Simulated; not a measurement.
# RuB2: how the free axis answers a strain

RuB2, Pmmn, a = 2.852 Å, b = 4.623 Å, c = 4.023 Å. The structure is a COD entry; whether it is the stable form wasn't checked. The program: PBEsol, PAW, 420 eV, Γ-centred 12×8×10 mesh on 6 atoms, Gaussian smearing 0.10 eV; no spin polarisation. Series: uniaxial strain along a, with b, c and atoms relaxed; x is the strain in per cent. y is the change of c in per cent of 4.023 Å.

```
x (%) y (%)
 -4.5      ?
 -3.0   0.32
 -1.5   0.16
  0.0   0.00
  1.5  -0.17
  3.0  -0.34
  4.5  -0.52
```

Question: Fit y = c1 x + c2 x² to the other rows, say what c1 measures, and predict the missing y.

Answer: Least squares on the rows shown. y = −0.1101 x − 0.001209 x². So −c1 = 0.110 is Poisson's ratio for this pair of axes. Along b the same runs (not shown) give 0.35. At x = -4.5 the fit asked for gives 0.47 %. The run gave 0.48 %, so the fit is 0.01 % too low, a small miss on the scale of the series.

Timing: 7 of the runs behind this (inputs of 6 atoms) needed 8.7 s to 2.1 min of wall time each (median 90 s), on one thread of Arm Neoverse V2 or Intel Xeon Platinum 8488C (Sapphire Rapids). The hosts were shared, so the times are rough. The program was a development build.
